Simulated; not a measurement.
Superlattices of relaxed bulk AlCo (Pm-3m, 11.60 Å³/atom, gap on the mesh 0.00 eV) and AlIr in the same structure; m/n counts planes of the exchanged element, first for AlCo. Cell and atoms are relaxed, and the formation energy counts from both relaxed end members.

The calculation used DFT PBE, scalar-relativistic, plane waves, PAW.

Plane waves to 420 eV, a k mesh through Γ of 12×8×8 on the computed 4-atom cell and Gaussian smearing (0.10 eV); no spin polarisation.

Start (1/1 along [110]):

```xyz
4
Lattice="2.9339 0.0000 0.0000 0.0000 4.1491 0.0000 0.0000 0.0000 4.1491" Properties=species:S:1:pos:R:3 pbc="T T T"
Al    0.0000    0.0000    0.0000
Al    0.0000    2.0746    2.0746
Co    1.4669    2.0746    0.0000
Ir    1.4669    0.0000    2.0746
```

Task: What does the relaxation give?

Result: The free energy falls by 2 meV/atom.

* formation energy (meV/atom): 17.2
* volume (Å³/atom): 12.81
* gap on the mesh (eV): 0

Relaxed structure:
```xyz
4
Lattice="2.9592 0.0000 0.0000 0.0000 4.1606 0.0000 0.0000 0.0000 4.1606" Properties=species:S:1:pos:R:3 pbc="T T T"
Al    0.0000    0.0000    0.0000
Al    0.0000    2.0803    2.0803
Co    1.4796    2.0803    0.0000
Ir    1.4796    0.0000    2.0803
```

Spin-orbit coupling is left out, which matters for the bands of heavy elements. Spin polarisation was left out, and a magnetic state may lie lower.

Small energy differences in metals hang on the k mesh (about 10 mJ/m² or 1 to 2 meV/atom on the mesh of the relaxation).

The run took 9.6 s on 2 threads of Intel(R) Xeon(R) Platinum 8488C (Sapphire Rapids), with other jobs on the host, peak memory 0.5 GiB.